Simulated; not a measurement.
LaF3: relaxed-ion elastic tensor

These are results of an electronic-structure code, DFT PBE, scalar-relativistic, plane waves, PAW, not measurements. Plane waves to 420 eV; Γ-centred k mesh 6×6×4; fixed occupations. No spin polarisation.

Relaxed structure:
```
La F
1.0
     4.19831    0.00000    0.00000
    -2.09915    3.63584    0.00000
     0.00000    0.00000    7.38462
La F
2 6
Direct
  0.33333 0.66667 0.25000
  0.66667 0.33333 0.75000
  0.00000 0.00000 0.25000
  0.00000 0.00000 0.75000
  0.33333 0.66667 0.57845
  0.66667 0.33333 0.07845
  0.33333 0.66667 0.92155
  0.66667 0.33333 0.42155
```

It was relaxed at this level from a cell as deposited in COD.

Problem. Give the relaxed-ion elastic constants (GPa, Voigt order xx yy zz yz xz xy, on the Cartesian axes of the cell above).

Solution.
C11 = 136.2, C12 = 121.6, C13 = 56.0, C22 = 136.2, C23 = 56.0, C33 = 226.2, C44 = 21.3, C55 = 21.3, C66 = 7.3 GPa; the others vanish.

Problem. Is the crystal stable against homogeneous strain?

Solution. Yes: the least eigenvalue of the tensor is 7.3 GPa.

Problem. And the moduli of a polycrystal (Hill averages)?

Solution. B = 107 GPa, G = 20 GPa, E = 58 GPa, ν = 0.41.

Timing: a run of the PBE elastic-constant calculation behind this (8 atoms in its input) needed 2.8 min of wall time on one thread of Intel Xeon 6975P-C (Granite Rapids), with a peak memory of 0.52 GiB. The host was shared, and the program was a development build.
